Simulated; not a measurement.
Geometry optimisation: input, command and trajectory.

```yaml
crystal:
  lattice:
    - [4.01245, 0.0, 0.0]
    - [0.0, 4.01245, 0.0]
    - [0.0, 0.0, 4.01245]
  atoms:
    - { symbol: Sc, position: [0.0, 0.0, 0.0] }
    - { symbol: F, position: [0.5, 0.0, 0.0] }
    - { symbol: F, position: [0.0, 0.5, 0.0] }
    - { symbol: F, position: [0.0, 0.0, 0.5] }
basis:
  ecutwfc: 500
kpoints:
  mp_grid: { grid: [6, 6, 6] }
hamiltonian:
  xc: r2scan
scf:
  occupations: { method: gaussian, width: 0.02 }
output:
  forces: true
  stress: true
  eigenvalues: true
  write_density: true
  write_potential: true
  elf: true
  volumetric_format: npy
relax:
  adjacent_minimum: "off"
  f_tol: 0.005
  max_steps: 80
  cell: { stress_tol: 0.05 }
```

```bash
dft run input.yaml --threads 1 --pin off --max-ram 2560MiB --backend cpu --events-out ev --progress --plain --runs-dir out
```

All numbers below come from DFT r2SCAN, scalar-relativistic, plane waves, PAW.

Of 4 frames 4 are shown, positions in Å and forces in eV/Å; the SCF threshold varies from step to step. Steps run on the plane waves of an earlier cell, with a Pulay correction in the pressure. The basis is chosen afresh for the last frame, the zero of the energies, and at times for earlier ones too; energy and pressure step there, also at an unchanged geometry.

```xyz
4
Lattice="4.0125 0.0000 0.0000 0.0000 4.0125 0.0000 0.0000 0.0000 4.0125" Properties=species:S:1:pos:R:3:forces:R:3 pbc="T T T" step=1 free_energy_over_end_meV_per_atom=0.89 pressure_GPa=1.35
Sc    0.0000    0.0000    0.0000    0.0000    0.0000    0.0000
F     2.0062    0.0000    0.0000    0.0000    0.0000    0.0000
F     0.0000    2.0062    0.0000    0.0000    0.0000    0.0000
F     0.0000    0.0000    2.0062    0.0000    0.0000    0.0000
4
Lattice="4.0246 0.0000 0.0000 0.0000 4.0246 0.0000 0.0000 0.0000 4.0246" Properties=species:S:1:pos:R:3:forces:R:3 pbc="T T T" step=2 free_energy_over_end_meV_per_atom=0.19 pressure_GPa=0.43
Sc    0.0000    0.0000    0.0000    0.0000    0.0000    0.0000
F     2.0123    0.0000    0.0000    0.0000    0.0000    0.0000
F     0.0000    2.0123    0.0000    0.0000    0.0000    0.0000
F     0.0000    0.0000    2.0123    0.0000    0.0000    0.0000
4
Lattice="4.0303 0.0000 0.0000 0.0000 4.0303 0.0000 0.0000 0.0000 4.0303" Properties=species:S:1:pos:R:3:forces:R:3 pbc="T T T" step=3 free_energy_over_end_meV_per_atom=0.14 pressure_GPa=0.01
Sc    0.0000    0.0000    0.0000    0.0000    0.0000    0.0000
F     2.0152    0.0000    0.0000    0.0000    0.0000    0.0000
F     0.0000    2.0152    0.0000    0.0000    0.0000    0.0000
F     0.0000    0.0000    2.0152    0.0000    0.0000    0.0000
4
Lattice="4.0303 0.0000 0.0000 0.0000 4.0303 0.0000 0.0000 0.0000 4.0303" Properties=species:S:1:pos:R:3:forces:R:3 pbc="T T T" step=4 free_energy_over_end_meV_per_atom=0.00 pressure_GPa=0.00
Sc    0.0000    0.0000    0.0000    0.0000    0.0000    0.0000
F     2.0152    0.0000    0.0000    0.0000    0.0000    0.0000
F     0.0000    2.0152    0.0000    0.0000    0.0000    0.0000
F     0.0000    0.0000    2.0152    0.0000    0.0000    0.0000
```

It took 16 s on 1 thread of Intel(R) Xeon(R) Platinum 8488C (Sapphire Rapids), on a shared host, peak memory 0.49 GiB.